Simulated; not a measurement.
**Work and stress of cleavage in Nb$_{2}$O$_{5}$**

All numbers below come from DFT r2SCAN, scalar-relativistic, plane waves, PAW. Settings: plane waves to 500 eV, k-mesh 6×6×2 (Γ-centred), Gaussian smearing 0.05 eV. No spin polarisation. Energies are free energies at this smearing, counted from the undisturbed cell; pressure is positive in compression.

Zero of the scan (relaxed at this level; it needn't be the usual structure):

```yaml
crystal:
  lattice:
    - [0.05359, 0.00000, -3.98238]
    - [0.00000, 3.82386, 0.00000]
    - [12.89494, 0.00000, 0.01538]
  atoms:
    - { symbol: Nb, position: [0.06651, 0.00000, 0.78045] }
    - { symbol: Nb, position: [0.06651, 0.50000, 0.28045] }
    - { symbol: Nb, position: [0.93349, 0.00000, 0.07315] }
    - { symbol: Nb, position: [0.93349, 0.50000, 0.57315] }
    - { symbol: O, position: [0.51206, 0.00000, 0.77801] }
    - { symbol: O, position: [0.51206, 0.50000, 0.27801] }
    - { symbol: O, position: [0.48794, 0.00000, 0.07559] }
    - { symbol: O, position: [0.48794, 0.50000, 0.57559] }
    - { symbol: O, position: [0.00000, 0.00000, 0.92680] }
    - { symbol: O, position: [0.00000, 0.50000, 0.42680] }
    - { symbol: O, position: [0.99603, 0.00000, 0.61159] }
    - { symbol: O, position: [0.99603, 0.50000, 0.11159] }
    - { symbol: O, position: [0.00397, 0.00000, 0.24201] }
    - { symbol: O, position: [0.00397, 0.50000, 0.74201] }
```

The cut lies on the cell's a–b face, a (1 0 0) plane (indices in the standard cell, whose axes needn't be the Cartesian ones shown) of area 15.23 Å², between layers 1.89 Å apart. Vector c is lengthened by d along the normal with the atoms' Cartesian places fixed: one unrelaxed cut a cell. The traction is positive where the two halves pull on each other.

| d (Å) | energy (J/m²) | traction (GPa) |
| --- | --- | --- |
| -0.30 | 1.89 | -157.6 |
| -0.15 | 0.37 | -55.1 |
| 0.00 | 0.00 | 0.0 |
| 0.25 | 0.55 | 36.4 |
| 0.50 | 1.58 | 43.0 |
| 0.75 | 2.62 | 39.2 |
| 1.00 | 3.50 | 30.7 |
| 1.50 | 4.63 | 15.9 |
| 2.00 | 5.21 | 8.3 |
| 3.00 | 5.71 | 2.9 |
| 4.50 | 5.98 | 1.1 |
| 6.00 | 6.10 | 0.6 |

Problem. What are the work of separation and the cleavage stress, and do they fit the universal binding curve?

Solution. The energy levels off near W ≈ 6.10 J/m² (the traction is down to 0.6 GPa), the energy of the two unrelaxed faces, 3.05 J/m² each on average. The largest sampled traction is 43.0 GPa at d = 0.50 Å, and a parabola through it and its two neighbours peaks at σ_max ≈ 43.1 GPa, d ≈ 0.53 Å. The curve E = W[1 − (1 + d/ℓ)exp(−d/ℓ)] peaks in traction at d = ℓ with σ_max = W/(eℓ); with 1 J/m² per Å = 10 GPa this W and σ_max give ℓ = 0.52 Å. A parabola through that curve at the same three d peaks at 0.56 Å, against 0.53 Å here, a fair fit. The cut parts unlike faces (O and Nb/O); in an ionic crystal that makes them polar, and the energy then depends on the thickness of the slab. The opened faces are metallic here, and spin polarisation, left out, could lower W. Real crystals break at far lower stress, because cracks concentrate it, and on the plane of lowest W, which needn't be this one.

The cut is rigid; relaxing the faces lowers these energies and usually the stresses.

The gap closes along the scan, which can put kinks into the curve.

Cost: 12 runs of about 11 core-minutes in all, on Intel Xeon 6975P-C (Granite Rapids) (shared hosts).